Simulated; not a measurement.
**A vibration from a frozen displacement in HBr**

Method: DFT r2SCAN, scalar-relativistic, plane waves, PAW. The runs took a 500 eV cutoff, a Γ-centred 14×14×14 mesh and Gaussian smearing (0.15 eV). No spin polarisation. Energies are free energies at this smearing, counted from the undisturbed cell; pressure is positive in compression.

The starting cell (as given, not relaxed at this level; it stands at -8.0 GPa, and it needn't be the usual structure):

```xyz
2
Lattice="0.0000 2.8200 3.0315 2.7775 0.0000 3.0315 2.7775 2.8200 0.0000" Properties=species:S:1:pos:R:3 pbc="T T T"
H     0.0000    0.0000    0.0000
Br    2.7775    2.8200    3.0315
```

Every Br atom is moved by x along the Cartesian unit vector (1.000, 0.000, 0.000); the cell and all other atoms stay fixed. The cell's volume is 47.49 Å³; the moved atoms weigh 79.904 u together and the others 1.008 u. Some rows repeat others by symmetry and weren't run.

```csv
x (Å),ΔE (meV/cell),total force on the moved atoms along the move (eV/Å),pressure (GPa)
-0.2000,-102.29,-1.0051,-8.0665
-0.1750,-78.66,-0.8850,-8.0519
-0.1500,-58.05,-0.7636,-8.0394
-0.1250,-40.49,-0.6409,-8.0288
-0.1000,-26.02,-0.5163,-8.0203
-0.0750,-14.69,-0.3898,-8.0138
-0.0500,-6.55,-0.2613,-8.0099
-0.0250,-1.64,-0.1311,-8.0080
0.0000,0.00,0.0000,-8.0074
0.0250,-1.64,0.1311,-8.0080
0.0500,-6.55,0.2613,-8.0099
0.0750,-14.69,0.3898,-8.0138
0.1000,-26.02,0.5163,-8.0203
0.1250,-40.49,0.6409,-8.0288
0.1500,-58.05,0.7636,-8.0394
0.1750,-78.66,0.8850,-8.0519
0.2000,-102.29,1.0051,-8.0665
```

What frequency belongs to this motion?

The force constant is k = −dF/dx = -5.244 eV/Å², from the parabola through x = -0.0250, 0 and 0.0250. In every cell the moved atoms swing against the rest, so the mass is μ = m₁m₂/(m₁ + m₂) = 0.995 u, and ν̃ = 521.5 cm⁻¹ × √(|k|/μ) = 1197i cm⁻¹, at this cell's pressure of -8.0 GPa. To first order in x, and within 1 %, the force on every atom lies along the move and, within each of the two groups, in proportion to the atom's mass, so this is itself a mode at the zone centre of this cell.

Where does the displacement stop?

Not within the scan: the energy still falls at its end, so along this line the minimum lies further out.

No gap shows at this level, though a semilocal functional can close a small gap that the real compound has; without a gap these slopes depend on the k mesh and the smearing.

Run times: 9 of the runs behind this (r2SCAN single point; inputs of 2 atoms) took 30 to 53 s of wall time each (median 37 s), on one thread of Arm Neoverse V1. Launch command: `dft run input.yaml --threads 1 --pin off --max-ram 2560MiB --backend cpu --events-out ev --progress --plain --runs-dir out`. The hosts were shared, and the program was a development build.
